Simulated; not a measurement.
# NbRu: properties at the relaxed cell

One table from this session's results is given with a row withheld; the runs are named, their logs left out.

Method: DFT PBE, scalar-relativistic, plane waves, PAW.

1 further run of the same task is left out (set aside as unsound or not needed).

## The structure to begin with

The structure is cubic, space group Pm-3m (No. 221). Conventional cell: a = 3.173 Å, b = 3.173 Å, c = 3.173 Å, α = 90.00°, β = 90.00°, γ = 90.00°. Around Nb (site symmetry m-3m) lie 8 Ru at 2.75 Å. Ru (site symmetry m-3m) has 8 Nb at 2.75 Å as nearest neighbours.

As a file:

```cif
data_structure
_symmetry_space_group_name_H-M 'P 1'
_symmetry_Int_Tables_number 1
_cell_length_a 3.1733
_cell_length_b 3.1733
_cell_length_c 3.1733
_cell_angle_alpha 90.000
_cell_angle_beta 90.000
_cell_angle_gamma 90.000
_cell_volume 31.96
loop_
_atom_site_label
_atom_site_type_symbol
_atom_site_fract_x
_atom_site_fract_y
_atom_site_fract_z
_atom_site_occupancy
Nb1 Nb 0.00000 0.00000 0.00000 1
Ru1 Ru 0.50000 0.50000 0.50000 1
```

It is the result of an earlier relaxation at this level (volume 15.98 Å³/atom; gap on the mesh: none (metal)).

The first run:

File input.yaml:

```yaml
crystal:
  lattice:
    - [3.1733168101, 0.0, 0.0]
    - [0.0, 3.1733168101, 0.0]
    - [0.0, 0.0, 3.1733168101]
  atoms:
    - { symbol: Nb, position: [0.0, 0.0, 0.0] }
    - { symbol: Ru, position: [0.5, 0.5, 0.5] }
basis:
  ecutwfc: 420
kpoints:
  mp_grid: { grid: [14, 14, 14] }
  band_path:
    path:
      - [[0.0, 0.0, 0.0], [0.0, 0.5, 0.0], [0.5, 0.5, 0.0], [0.0, 0.0, 0.0], [0.5, 0.5, 0.5], [0.0, 0.5, 0.0]]
      - [[0.5, 0.5, 0.5], [0.5, 0.5, 0.0]]
    npoints: 14
hamiltonian:
  xc: pbe
scf:
  occupations: { method: gaussian, width: 0.1 }
  n_extra_bands: 6
output:
  forces: true
  stress: true
  eigenvalues: true
  populations: true
  dos: { projected: true, de: 0.02, nscf_kmesh: { grid: [21, 21, 21] } }
  bader: true
  write_density: true
  write_potential: true
  elf: true
  volumetric_format: npy
```

The run is started by

```sh
$ dft run input.yaml --threads 1 --pin off --max-ram 2560MiB --backend cpu --events-out ev --progress --plain --runs-dir out
```

Steps of the session up to this table: Bands, states and charges; The cell under PBEsol; Relaxing with LDA; Relaxing with PBE+D3(BJ).

One of the session's tables, all rows but one given; the rest of the session is left out.

It belongs to the step «Relaxed cells side by side». 

| functional | a (Å) | b (Å) | c (Å) | volume (Å³/atom) |
| --- | --- | --- | --- | --- |
| PBE | 3.173 | 3.173 | 3.173 | 15.98 |
| PBEsol | 3.139 | 3.139 | 3.139 | 15.47 |
| LDA | ? | ? | ? | ? |
| PBE+D3(BJ) | 3.142 | 3.142 | 3.142 | 15.50 |

Q: Estimate the row for LDA from the others.

The run gave: a (Å): 3.119; b (Å): 3.119; c (Å): 3.119; volume (Å³/atom): 15.18. In the column «a (Å)» it is the lowest.

Wall times with 2 atoms in the input, where recorded: PBE cell relaxation, 29 s; PBE single point, 33 s; LDA cell relaxation, 54 s; PBE+D3(BJ) cell relaxation, 60 s; PBEsol cell relaxation, 78 s. They ran on one thread of Intel Xeon Platinum 8375C (Ice Lake) or Intel Xeon at 2.5 GHz (Skylake/Cascade Lake). This isn't a like-for-like benchmark. The hosts were shared, so the times are rough. The program was a development build.
